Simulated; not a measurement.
H2O on a (100) slab of Mo (Im-3m (No. 229)), 5 planes, outer planes Mo (top) and Mo (bottom), 1 a cell of 39.2 Å², relaxed and still whole (its atoms last):

```xyz
23
Lattice="6.2604 0.0000 0.0000 0.0000 6.2604 0.0000 0.0000 0.0000 24.2604" Properties=species:S:1:pos:R:3 pbc="T T T"
Mo    1.5651    4.6953    8.0000
Mo    1.5651    1.5651    8.0000
Mo    4.6953    4.6953    8.0000
Mo    4.6953    1.5651    8.0000
Mo    3.1302    3.1302    9.5651
Mo    3.1302    0.0000    9.5651
Mo    0.0000    3.1302    9.5651
Mo    0.0000    0.0000    9.5651
Mo    4.6866    1.5641   11.1177
Mo    4.6966    4.6961   11.1251
Mo    1.5691    1.5671   11.1210
Mo    1.5588    4.6889   11.1303
Mo    0.0101    0.0330   12.7083
Mo   -0.0050    3.0943   12.7100
Mo    3.1168   -0.0227   12.7275
Mo    3.1402    3.1507   12.7379
Mo    1.3310    4.6360   14.2220
Mo    1.7570    1.6434   14.1638
Mo    4.9387    4.7739   14.1651
Mo    4.4982    1.4571   14.1756
O     2.2492    4.6716   16.3002
H     2.8446    5.4604   16.2129
H     2.8517    3.8886   16.2539
```

Theory: DFT PBE+D3(BJ), scalar-relativistic, plane waves, PAW. Settings: cutoff 420 eV, Γ-centred mesh 3×3×1 on the computed 23-atom cell, Gaussian smearing of 0.10 eV; no spin polarisation. The cell repeats along c with a dipole correction in the vacuum.

It binds with 1.13 eV a molecule against the clean slab and the free molecule (no zero-point or thermal terms); its shortest contact is O–Mo 2.27 Å. Take first-order desorption with no barrier to adsorption, no reaction on the face and an assumed prefactor of 10^13 s⁻¹.

**Question.** How long does a molecule stay at 473 K?

**Answer.** τ = ν⁻¹·exp(E/k_BT) with k_BT = 0.0408 eV: E/k_BT = 27.7, so τ ≈ 1×10^-1 s. It leaves within a purge of seconds.

**Question.** Where does its peak lie in a desorption experiment heated at 5 K/s?

**Answer.** The peak obeys E/(k_B·T_p²) = (ν/β)·exp(−E/k_BT_p). Solving gives T_p ≈ 424 K (E/k_BT_p = 30.9). An error of 0.1 eV in E moves it by about 38 K, and larger molecules have larger prefactors, which lowers it.

**Question.** Is this physisorption or chemisorption?

**Answer.** The tightest contact, O–Mo 2.27 Å, is 1.03 times the sum of covalent radii, and deformation and lateral interaction add up to -0.18 eV. This is chemisorption.

The molecule may also break up before it leaves, which wasn't tried.

Cost: 6 runs of about 100 core-minutes in all, on Arm Neoverse V2 (shared hosts).